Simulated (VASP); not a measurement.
**CaAlSiH: single point with PBE**

Crystal: CaAlSiH.

```
CELL_PARAMETERS angstrom
4.14328 0.00000 0.00000
-2.07164 3.58819 0.00000
0.00000 0.00000 4.69823
ATOMIC_POSITIONS crystal
Ca 0.99552 0.99427 0.99366
Si 0.33654 0.66827 0.56827
Al 0.65892 0.33349 0.46045
H 0.67816 0.33198 0.09482
```

The cell comes from a database or a generator and needn't be the stable form of this composition.

The cell isn't the ideal one: atoms moved at random, drawn with an rms of 0.05 Å.

```yaml
Program: VASP 6.6.1
Task: single point
Functional: PBE
Potentials_or_basis: VASP PAW PBE potentials, release 64 (Ca_sv, Si, Al, H)
Cutoff: 520 eV
k_mesh: 8 × 8 × 6
Occupations: fermi-dirac, width 0.05 eV
Spin: no spin polarisation
```

```json
{
 "Pressure": "0.4 GPa",
 "Largest force": "0.427 eV/Å",
 "Band gap on the k mesh": "0.28 eV, indirect (least direct gap 1.05 eV)"
}
```

Forces on the atoms (eV/Å):
```
Ca   0.012  0.050  0.135
Si  -0.341 -0.057  0.025
Al   0.425 -0.001  0.045
H   -0.096  0.008 -0.204
```

Stress tensor (GPa, compression positive):
```
 0.05 -0.40 -0.12
-0.40  0.32  0.03
-0.12  0.03  0.84
```

Levels at points of the mesh, in eV from the valence-band top:
```tsv
k point	band 7	band 8	band 9	band 10	band 11	band 12
(0.00, 0.00, 0.00)	-1.86	-0.97	-0.80	1.56	2.52	2.71
(0.50, 0.00, 0.00)	-3.28	-1.89	-0.83	0.31	2.06	2.47
(0.00, 0.50, 0.00)	-3.29	-1.85	-0.76	0.28	2.03	2.43
(0.50, 0.50, 0.00)	-3.33	-1.82	-0.75	0.32	2.05	2.38
(0.00, 0.00, 0.50)	-0.54	-0.35	0.00	1.41	1.51	2.29
(0.50, 0.00, 0.50)	-4.64	-2.08	-2.07	1.03	2.71	3.96
(0.00, 0.50, 0.50)	-4.67	-2.09	-2.03	1.07	2.72	3.97
(0.50, 0.50, 0.50)	-4.70	-2.07	-2.01	1.11	2.67	3.95
```

It took 5.8 min on 1 thread of Intel(R) Xeon(R) Platinum 8488C (Sapphire Rapids), on a shared host, peak memory 0.39 GiB.

A k mesh can miss the band edges.
